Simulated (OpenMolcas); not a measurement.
**C4H6 (Bicyclo[1.1.0]butane): BHLYP/ANO-RCC-VDZ (DKH2)**

What is the energy change on altering one bond length of C4H6 (Bicyclo[1.1.0]butane) at BHLYP/ANO-RCC-VDZ (DKH2)? 

The calculation is run with OpenMolcas 26.06.

**The experiment to reproduce.**

From NIST CCCBDB, for the gas: dipole moment 0.68 D.

The results are compared with them further down.

**1. Starting point**

The species is C4H6 (10 atoms), meant as a singlet with charge 0. As SMILES, `C1C2CC12`. Geometry: relaxed at PBE0-D4/def2-TZVP.

Bond lengths: C1–C2 1.489 Å, C2–C3 1.489 Å, C1–C4 1.489 Å, C2–C4 1.478 Å, C3–C4 1.489 Å, C1–H5 1.086 Å, C1–H6 1.091 Å, C2–H7 1.078 Å, C3–H8 1.091 Å, C3–H9 1.086 Å, C4–H10 1.078 Å. Some angles: C1–C2–C3 98.3°, C1–C2–C4 60.3°, C3–C2–C4 60.3°, C2–C1–C4 59.5°, C2–C3–C4 59.5°, C1–C4–C2 60.3°, C1–C4–C3 98.3°, C2–C4–C3 60.3°, C1–C2–H7 130.1°, C3–C2–H7 130.1°.

**2. The energy at BHLYP/ANO-RCC-VDZ (DKH2)**

Contents of job.inp:

```
&GATEWAY
 COORD
 10
 angstrom
 C       -0.500360       0.926240      -0.506260
 C       -0.480080      -0.553570      -0.339790
 C        0.234320      -0.614330       0.965540
 C        0.762290       0.222750      -0.147350
 H       -0.581140       1.306650      -1.520300
 H       -0.999060       1.537560       0.247130
 H       -0.700790      -1.335320      -1.047900
 H       -0.206710      -0.123920       1.834450
 H        0.771970      -1.530770       1.190450
 H        1.699560       0.164700      -0.675970
 BASIS = ANO-RCC-VDZ
 GROUP = NoSym

&SEWARD
 GRIDINPUT
 Grid=Fine
 End of Grid

&SCF
 KSDFT = HYB_GGA_XC_BHANDHLYP
 PRORBITALS = 0
```

Started as:

```
$ export MOLCAS_MEM=1860
$ pymolcas job.inp > job.log
```

What it wrote, shortened:

```text
--- Start Module: gateway ---
[...]
--- Stop Module: gateway /rc=_RC_ALL_IS_WELL_ ---
--- Start Module: seward ---
[...]
      Basis functions           48
--- Stop Module: seward /rc=_RC_ALL_IS_WELL_ ---
[...]
--- Start Module: scf ---
[...]
       Convergence after   9 Iterations
[...]
::    Total KS-DFT energy                            -155.8671242568
[...]
      Total spin, S                                     0.0000000000
[...]
      Total electronic charge=   30.000000
      Total            charge=   -0.000000
[...]
      Dipole Moment (debye):
      Origin of the operator (angstrom)=    0.0033   -0.0038   -0.0057
                   X=  3.6397E-01               Y= -4.2686E-01               Z= -6.2849E-01           Total=  8.4243E-01
      Quadrupole Moment (debye*angstrom):
[...]
--- Stop Module: scf /rc=_RC_ALL_IS_WELL_ ---
[...]
```

It took 6.6 s on 1 thread of Arm Neoverse V1, shared host; peak memory 0.38 GiB.

**3. The distorted shape**

Contents of job.input:

```
>>> EXPORT MOLCAS_PRINT=2
&GATEWAY
COORD
10
angstrom
C       -0.459969       0.736029       0.000777
C       -0.439689      -0.743781       0.167247
C        0.274711      -0.804541       1.472577
C        0.802681       0.032539       0.359687
H       -0.581140       1.306650      -1.520300
H       -0.958669       1.347349       0.754167
H       -0.660399      -1.525531      -0.540863
H       -0.166319      -0.314131       2.341487
H        0.812361      -1.720981       1.697487
H        1.739951      -0.025511      -0.168933
BASIS
ANO-RCC-VDZ
GROUP
NoSym
&SEWARD
GRIDINPUT
Grid=Fine
End of Grid
&SCF
KSDFT
HYB_GGA_XC_BHANDHLYP
PRORBITALS
0
```

Started as:

```
$ export MOLCAS_MEM=1860
$ pymolcas job.input > job.log
```

What it wrote, shortened:

```text
--- Start Module: gateway ---
[...]
--- Stop Module: gateway /rc=_RC_ALL_IS_WELL_ ---
--- Start Module: seward ---
[...]
      Basis functions           48
--- Stop Module: seward /rc=_RC_ALL_IS_WELL_ ---
[...]
--- Start Module: scf ---
[...]
       Convergence after  10 Iterations
[...]
::    Total KS-DFT energy                            -155.7850829177
[...]
      Total spin, S                                     0.0000000000
[...]
      Total electronic charge=   30.000000
      Total            charge=   -0.000000
[...]
      Dipole Moment (debye):
      Origin of the operator (angstrom)=    0.0429   -0.1905    0.4919
                   X=  4.9754E-01               Y= -7.8300E-01               Z= -5.3919E-02           Total=  9.2927E-01
      Quadrupole Moment (debye*angstrom):
[...]
--- Stop Module: scf /rc=_RC_ALL_IS_WELL_ ---
[...]
```

It took 7.2 s on 1 thread of Arm Neoverse V1, shared host; peak memory 0.38 GiB.

**4. What came out**

Level: BHLYP/ANO-RCC-VDZ (DKH2).

| quantity | value |
| --- | --- |
| first shape: total energy | -155.86712 Eh |
| first shape: dipole moment | 0.84 D |
| first shape: HOMO energy | -8.17 eV |
| first shape: LUMO energy | 1.18 eV |
| first shape: HOMO–LUMO gap | 9.34 eV |
| distorted shape: total energy | -155.78508 Eh |
| distorted shape: dipole moment | 0.93 D |
| distorted shape: HOMO energy | -8.33 eV |
| distorted shape: LUMO energy | 0.37 eV |
| distorted shape: HOMO–LUMO gap | 8.70 eV |
| energy change with the C1–H5 bond stretched from 1.086 to 1.629 Å | 2.232 eV |

**Reading.** With the C1–H5 bond stretched from 1.086 to 1.629 Å the energy rises by 2.23 eV (51 kcal/mol). The first shape isn't relaxed at this level, so the change isn't measured from a minimum. The measured dipole moment is 0.68 D (NIST CCCBDB); the computed value is 0.16 D (24 %) too high.
